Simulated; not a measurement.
# Run record: VPt₃

System: VPt₃, a measured crystal structure (space group I4/mmm, primitive cell doubled); the cell holds 8 atoms. The computed pressure is over 10 GPa in size, so the cell is far from the computed equilibrium volume. Source: COD entry 1523068, which need not be the ambient phase.

Theory: development build ahead of 0.2.0, DFT, PBE, PAW, plane waves, scalar-relativistic.

Input file:

```yaml
crystal:
  lattice:
    - [-3.839, 3.839, 7.796]
    - [1.9195, -1.9195, 3.898]
    - [1.9195, 1.9195, -3.898]
  atoms:
    - { symbol: Pt, position: [0.375, 0.25, 0.5] }
    - { symbol: Pt, position: [0.875, 0.25, 0.5] }
    - { symbol: Pt, position: [0.125, 0.75, 0.5] }
    - { symbol: Pt, position: [0.625, 0.75, 0.5] }
    - { symbol: Pt, position: [0.25, 0.5, 0.0] }
    - { symbol: Pt, position: [0.75, 0.5, 0.0] }
    - { symbol: V, position: [0.0, 0.0, 0.0], spin: 2.0, spin_axis: [-1.835, -0.716, -0.347] }
    - { symbol: V, position: [0.5, 0.0, 0.0], spin: 2.0, spin_axis: [0.111, 0.621, 1.898] }
hamiltonian:
  xc: pbe
  pseudopotentials: { kind: paw }
  noncollinear_xc: multicollinear
basis:
  ecutwfc: 420
kpoints:
  mp_grid: { grid: [2, 4, 4] }
scf:
  occupations: { method: fermi_dirac, width: 0.05 }
  lower_state_search: "off"
  max_iter: 150
  mixing: { preconditioner: ldos }
output:
  forces: true
  stress: true
magnetization:
  noncollinear: true
```

The run was started with:
```sh
dft run input.yaml --threads 4 --pin off --max-ram 9216MiB --backend cpu --events-out ev --progress --plain --runs-dir out
```

Program output, abridged:

```
Pseudopotentials: kind: paw
Pseudopotential: Pt, paw, valence charge 18, recommended cutoff 420 eV (normal), Pt.paw
Pseudopotential: V, paw, valence charge 13, recommended cutoff 420 eV (normal), V.paw
Functional definition: PBE
Crystal: 8 atoms, lattice volume = 114.897 Å³
Basis set: ecut = 420 eV, 2227 PW (Γ), exchange–correlation on 128×64×64 points (8 copies of the dense FFT grid, shifted against one another)
Bands: 162, of which v1, the nominal top of the filled ones, is band 134 counted from 1 (133 counted from 0)
Symmetry: 8 space group operations + 8 with time reversal
Moments: of one size on atoms that these operations exchange, one fixing the others by the rotation that the starting moments gave each, and all in one plane where the starting moments lie in one or along one axis (crystal.symmetry.detect: false holds none)
k-points: 14 of 32
Non-local potential: Pt, projectors of the file, l = 0: 3, l = 1: 2, l = 2: 2, l = 3: 1
Non-local potential: V, projectors of the file, l = 0: 3, l = 1: 2, l = 2: 3, l = 3: 1
Initial density: superposition of atomic densities (chi_scale 0.1, normalization cell, long waves kept (reshape's long-wave potential 0.00 eV rms))
Starting moments: Σ|m| = 4 μB on 2 of 8 sites
Initial wavefunctions: pseudopotential atomic-orbital guess
Functional: x = pbe(κ = 0.804, μ = 0.2195149727645171), c = pbe(β = 0.06672455060314922)
spin=Noncollinear: LDOS preconditioning applied to the charge; magnetization (m_x, m_y, m_z) channels mix plain (no charge-response kernel on spin).
SCF iter   1: F=—  HF=-80987.160048 eV  |F-HF|=—  |Δ(HF+E_count)|=         —  Δρ=3.98e-1  dr2=3.08e2  dr2_m=8.50e-1  ethr=3.10e-3  |M|=1.37e0 ∫|m|=2.68e0 μB  |m|>n=0.0e0 m-floor=0.0e0 τ_xc=1.6e-3 mc-row=0.0e0  β_m=0.30  ⟨swp⟩=4.8  Hψ=6622  notcnv=0  defer=35
SCF iter   2: F=—  HF=-80972.822857 eV  |F-HF|=—  |Δ(HF+E_count)|=    1.43e1  Δρ=2.62e-1  dr2=1.29e2  dr2_m=6.40e-2  ethr=3.10e-3  |M|=1.41e0 ∫|m|=3.44e0 μB  |m|>n=0.0e0 m-floor=0.0e0 τ_xc=3.7e-3 mc-row=0.0e0  β_m=1.00  ⟨swp⟩=2.0  Hψ=3911  notcnv=0  defer=95
SCF iter   3: F=—  HF=-80966.891516 eV  |F-HF|=—  |Δ(HF+E_count)|=    5.93e0  Δρ=6.02e-2  dr2=4.03e0  dr2_m=4.37e-1  ethr=3.10e-3  |M|=1.09e0 ∫|m|=2.47e0 μB  |m|>n=0.0e0 m-floor=0.0e0 τ_xc=3.2e-2 mc-row=0.0e0  β_m=0.30  ⟨swp⟩=3.1  Hψ=4630  notcnv=0  defer=91
SCF iter   4: F=—  HF=-80966.536564 eV  |F-HF|=—  |Δ(HF+E_count)|=   3.55e-1  Δρ=4.21e-2  dr2=3.37e0  dr2_m=1.34e-1  ethr=3.01e-3  |M|=1.25e0 ∫|m|=2.78e0 μB  |m|>n=0.0e0 m-floor=0.0e0 τ_xc=2.4e-2 mc-row=0.0e0  β_m=1.00  ⟨swp⟩=2.1  Hψ=3755  notcnv=0  defer=147
SCF iter   5: F=—  HF=-80966.400461 eV  |F-HF|=—  |Δ(HF+E_count)|=   1.36e-1  Δρ=2.15e-2  dr2=7.45e-1  dr2_m=2.57e-1  ethr=2.52e-3  |M|=1.16e0 ∫|m|=2.36e0 μB  |m|>n=0.0e0 m-floor=0.0e0 τ_xc=4.0e-2 mc-row=0.0e0  β_m=0.30  ⟨swp⟩=2.1  Hψ=2973  notcnv=0  defer=154
SCF iter   6: F=—  HF=-80966.385581 eV  |F-HF|=—  |Δ(HF+E_count)|=   1.49e-2  Δρ=1.63e-2  dr2=4.81e-2  dr2_m=1.47e-1  ethr=5.56e-4  |M|=1.22e0 ∫|m|=2.35e0 μB  |m|>n=0.0e0 m-floor=0.0e0 τ_xc=3.4e-2 mc-row=0.0e0  β_m=0.30  ⟨swp⟩=2.0  Hψ=2716  notcnv=0  defer=148
SCF iter   7: F=—  HF=-80966.405094 eV  |F-HF|=—  |Δ(HF+E_count)|=   1.95e-2  Δρ=1.34e-2  dr2=3.94e-3  dr2_m=1.00e-1  ethr=3.59e-5  |M|=1.25e0 ∫|m|=2.30e0 μB  |m|>n=0.0e0 m-floor=0.0e0 τ_xc=3.1e-2 mc-row=0.0e0  β_m=0.30  ⟨swp⟩=2.0  Hψ=2677  notcnv=0  defer=148
SCF iter   8: F=—  HF=-80966.420853 eV  |F-HF|=—  |Δ(HF+E_count)|=   1.58e-2  Δρ=1.16e-2  dr2=3.12e-4  dr2_m=7.48e-2  ethr=2.94e-6  |M|=1.27e0 ∫|m|=2.24e0 μB  |m|>n=0.0e0 m-floor=0.0e0 τ_xc=3.0e-2 mc-row=0.0e0  β_m=0.30  ⟨swp⟩=2.0  Hψ=3412  notcnv=0  defer=148
Mixer restart at iter 8: flushing history
spin-set hold released at iteration 8 (site moments contracting): the magnetisation degrees of freedom join the quasi-Newton model from the next iteration; the mixer history was flushed
SCF iter   9: F=—  HF=-80966.432822 eV  |F-HF|=—  |Δ(HF+E_count)|=   1.20e-2  Δρ=1.04e-2  dr2=1.18e-3  dr2_m=5.95e-2  ethr=2.33e-7  |M|=1.28e0 ∫|m|=2.18e0 μB  |m|>n=0.0e0 m-floor=0.0e0 τ_xc=2.9e-2 mc-row=0.0e0  β_m=0.26  ⟨swp⟩=2.2  Hψ=3875  notcnv=0  defer=148
SCF iter  10: F=—  HF=-80966.462852 eV  |F-HF|=—  |Δ(HF+E_count)|=   3.00e-2  Δρ=6.62e-3  dr2=2.16e-4  dr2_m=2.43e-2  ethr=2.33e-7  |M|=1.38e0 ∫|m|=2.06e0 μB  |m|>n=0.0e0 m-floor=0.0e0 τ_xc=3.0e-2 mc-row=0.0e0  β_m=0.77  ⟨swp⟩=3.3  Hψ=4872  notcnv=0  defer=148
SCF iter  11: F=—  HF=-80966.488098 eV  |F-HF|=—  |Δ(HF+E_count)|=   2.52e-2  Δρ=2.07e-3  dr2=5.73e-3  dr2_m=2.41e-3  ethr=1.61e-7  |M|=1.58e0 ∫|m|=2.03e0 μB  |m|>n=0.0e0 m-floor=0.0e0 τ_xc=3.2e-2 mc-row=0.0e0  β_m=0.81  ⟨swp⟩=3.9  Hψ=5235  notcnv=0  defer=148
SCF iter  12: F=—  HF=-80966.489740 eV  |F-HF|=—  |Δ(HF+E_count)|=   1.64e-3  Δρ=1.53e-3  dr2=5.39e-4  dr2_m=1.32e-3  ethr=1.61e-7  |M|=1.55e0 ∫|m|=1.96e0 μB  |m|>n=0.0e0 m-floor=0.0e0 τ_xc=3.1e-2 mc-row=0.0e0  β_m=0.68  ⟨swp⟩=2.8  Hψ=4071  notcnv=0  defer=140
SCF iter  13: F=—  HF=-80966.492187 eV  |F-HF|=—  |Δ(HF+E_count)|=   2.45e-3  Δρ=6.46e-4  dr2=3.94e-4  dr2_m=2.34e-4  ethr=1.61e-7  |M|=1.51e0 ∫|m|=1.89e0 μB  |m|>n=0.0e0 m-floor=0.0e0 τ_xc=1.2e-2 mc-row=0.0e0  β_m=0.84  ⟨swp⟩=2.3  Hψ=3895  notcnv=0  defer=140
SCF iter  14: F=—  HF=-80966.492852 eV  |F-HF|=—  |Δ(HF+E_count)|=   6.66e-4  Δρ=2.79e-4  dr2=1.15e-4  dr2_m=3.05e-5  ethr=1.61e-7  |M|=1.53e0 ∫|m|=1.91e0 μB  |m|>n=0.0e0 m-floor=0.0e0 τ_xc=3.1e-3 mc-row=0.0e0  β_m=0.86  ⟨swp⟩=2.1  Hψ=4066  notcnv=0  defer=132
SCF iter  15: F=—  HF=-80966.492901 eV  |F-HF|=—  |Δ(HF+E_count)|=   4.89e-5  Δρ=1.47e-4  dr2=3.28e-5  dr2_m=8.22e-6  ethr=8.60e-8  |M|=1.53e0 ∫|m|=1.90e0 μB  |m|>n=0.0e0 m-floor=0.0e0 τ_xc=1.1e-3 mc-row=0.0e0  β_m=0.84  ⟨swp⟩=2.1  Hψ=3430  notcnv=0  defer=127
SCF iter  16: F=—  HF=-80966.493081 eV  |F-HF|=—  |Δ(HF+E_count)|=   1.80e-4  Δρ=4.77e-5  dr2=3.82e-7  dr2_m=1.21e-6  ethr=2.45e-8  |M|=1.52e0 ∫|m|=1.89e0 μB  |m|>n=0.0e0 m-floor=0.0e0 τ_xc=2.6e-4 mc-row=0.0e0  β_m=0.92  ⟨swp⟩=2.0  Hψ=3347  notcnv=0  defer=127
SCF iter  17: F=—  HF=-80966.493084 eV  |F-HF|=—  |Δ(HF+E_count)|=   2.18e-6  Δρ=3.92e-5  dr2=2.22e-6  dr2_m=1.43e-7  ethr=7.46e-11  |M|=1.52e0 ∫|m|=1.88e0 μB  |m|>n=0.0e0 m-floor=0.0e0 τ_xc=2.1e-4 mc-row=0.0e0  β_m=0.92  ⟨swp⟩=4.0  Hψ=7089  notcnv=0
SCF iter  18: F=—  HF=-80966.493084 eV  |F-HF|=—  |Δ(HF+E_count)|=   6.76e-8  Δρ=2.14e-5  dr2=6.68e-7  dr2_m=2.19e-8  ethr=2.85e-10  |M|=1.52e0 ∫|m|=1.88e0 μB  |m|>n=0.0e0 m-floor=0.0e0 τ_xc=8.6e-5 mc-row=0.0e0  β_m=0.76  ⟨swp⟩=2.1  Hψ=3890  notcnv=0  defer=122
iter 19 did not close the SCF: its close was put off for a magnetic moment that had not settled (scf_convergence_deferred on its scf_iter line)
SCF iter  19: F=-80966.493084 eV  HF=-80966.493084 eV  |F-HF|=7.64e-9  |Δ(HF+E_count)|=   5.83e-8  Δρ=3.04e-6  dr2=1.33e-8  dr2_m=2.68e-9  ethr=7.46e-11  |M|=1.52e0 ∫|m|=1.88e0 μB  |m|>n=0.0e0 m-floor=0.0e0 τ_xc=9.4e-6 mc-row=0.0e0  β_m=0.76  ⟨swp⟩=2.0  Hψ=7322  notcnv=0
SCF iter  20: F=-80966.493084 eV  HF=-80966.493084 eV  |F-HF|=6.98e-10  |Δ(HF+E_count)|=   1.69e-9  Δρ=1.29e-6  dr2=8.31e-10  dr2_m=9.45e-10  ethr=9.96e-12  |M|=1.52e0 ∫|m|=1.88e0 μB  |m|>n=0.0e0 m-floor=0.0e0 τ_xc=5.0e-6 mc-row=0.0e0  ⟨swp⟩=1.0  Hψ=5715  notcnv=0
SCF 1 converged in 20 iterations: F = -80966.493084 eV  dr2 = 8.31e-10
  greatest PAW one-centre occupation: 1.000 electrons in one spin orbital (limit 2), on the Pt atom at site 1 (counted from 0), in its partial waves of l = 0
SCF converged after 20 iterations
Magnetization: |M| = 1.5180 μB,  M = (-1.1276, -0.0621, +1.0144) μB
Absolute magnetization: 1.8905 μB (∫|m|, with the PAW one-centre terms)
  site 0: m = (+0.0085, +0.0005, -0.0076) μB, |m| = 0.0114 μB  (R = 1.12 Å)
  site 1: m = (+0.0085, +0.0005, -0.0076) μB, |m| = 0.0114 μB  (R = 1.12 Å)
  site 2: m = (+0.0085, +0.0005, -0.0076) μB, |m| = 0.0114 μB  (R = 1.12 Å)
  site 3: m = (+0.0085, +0.0005, -0.0076) μB, |m| = 0.0114 μB  (R = 1.12 Å)
  site 4: m = (+0.0238, +0.0013, -0.0214) μB, |m| = 0.0320 μB  (R = 1.12 Å)
  site 5: m = (+0.0238, +0.0013, -0.0214) μB, |m| = 0.0320 μB  (R = 1.12 Å)
  site 6: m = (-0.5492, -0.0303, +0.4941) μB, |m| = 0.7393 μB  (R = 1.12 Å)
  site 7: m = (-0.5492, -0.0303, +0.4940) μB, |m| = 0.7393 μB  (R = 1.12 Å)
Free energy (F): -80966.493084 eV
Harris-Foulkes:  -80966.493084 eV  (|F-HF|=6.98e-10)
Internal energy: -80966.443102 eV  (E = F + TS)
E sigma→0 (E₀):  -80966.468093 eV
Entropy (-TS):   -0.049982 eV (-6.248 meV/atom)
Fermi energy:    22.760807 eV
--- Per-component energies (eV) ---
  E_band       = -1031.664220
  E_kinetic    = 4507.500790
  E_local      = -10493.739415  (includes V_loc(G=0)·N_el)
  E_nonlocal   = 1099.655579
  E_hartree    = 4068.555572
  E_xc         = -1839.073259
  E_vxc        = -2157.873259  (∫ρ·V_xc dr)
  E_paw        = -58947.334684  (= ΣΔE_a)
  E_vpaw       = -2124.320696  (= ΣTr[D̂ρ^β])
  E_aug_tail   = 0.001604  (compensation charges beyond the density's cutoff)
  E_ewald      = -19362.009289
  E_smearing   = -0.049982  (= −TS)
  E_closure    = 0.000000  (closes the sum)
  Σ components = -80966.493084   (vs F -80966.493084, Δ=0.00e0)
--- Forces (eV/Å), atoms counted from 1 ---
  atom   1  Pt     0.00000000    -0.00000109    -0.00000321
  atom   2  Pt     0.00000000    -0.00000109    -0.00000321
  atom   3  Pt    -0.00000000     0.00000109     0.00000321
  atom   4  Pt    -0.00000000     0.00000109     0.00000321
  atom   5  Pt     0.00000000     0.00000000     0.00000000
  atom   6  Pt     0.00000000    -0.00000000     0.00000000
  atom   7  V      0.00000000    -0.00000000    -0.00000000
  atom   8  V      0.00000000     0.00000000    -0.00000000
  max |Σ_I F_I| component: 1.39e-17 eV/Å
--- Stress (GPa, compression-positive) ---
       10.873693       0.000000      -0.000000
        0.000000      10.873723       0.000034
       -0.000000       0.000034      11.601806
  P = ⅓ Tr σ = 11.1164 GPa (111.164 kbar)
```

The mesh is coarse, so energy differences (and at times their sign) aren't converged. The program warns that the starting moments weren't kept.

The run took 23 s on 4 threads of Intel(R) Xeon(R) 6975P-C (Granite Rapids), with other jobs on the host, peak memory 1.3 GiB.
